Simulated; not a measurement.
**Ga: the effect of functional**

The system is Ga.

```xyz
2
Lattice="2.7784 0.0000 0.0000 0.0000 3.2816 0.0000 -1.3434 0.0000 3.9903" Properties=species:S:1:pos:R:3 pbc="T T T"
Ga   -0.6607    2.4612    3.0732
Ga    2.0957    0.8204    0.9171
```

This isn't the form of Ga at room conditions, which is orthorhombic.

Alike in all runs:

| Item | Value |
| --- | --- |
| Program | unnamed code |
| Task | band structure |
| Potentials or basis | all-electron LAPW, scalar-relativistic |
| Cutoff | 251 eV (chosen from the basis error) |
| Basis error allowed | 0.001 eV/atom |
| k mesh | 10 × 8 × 7 |
| Occupations | fermi-dirac, width 0.05 eV |
| Spin | no spin polarisation |

| functional | pressure (GPa) | largest force (eV/Å) |
| --- | --- | --- |
| PBEsol | -0.6 | 0.07 |
| LDA | ? | ? |
| r2SCAN | -0.1 | 0.05 |

Task: What does the run with functional LDA give?

Result: Pressure -2.7 GPa; largest force 0.07 eV/Å.

Wall time of the runs with 2 atoms in the input: PBEsol band structure, 18 s; LDA band structure, 19 s; r2SCAN band structure, 23 s. They ran on one thread of Intel Xeon 6975P-C (Granite Rapids). Each time covers all that its run computed. The hosts were shared with other jobs. The program was a development build.
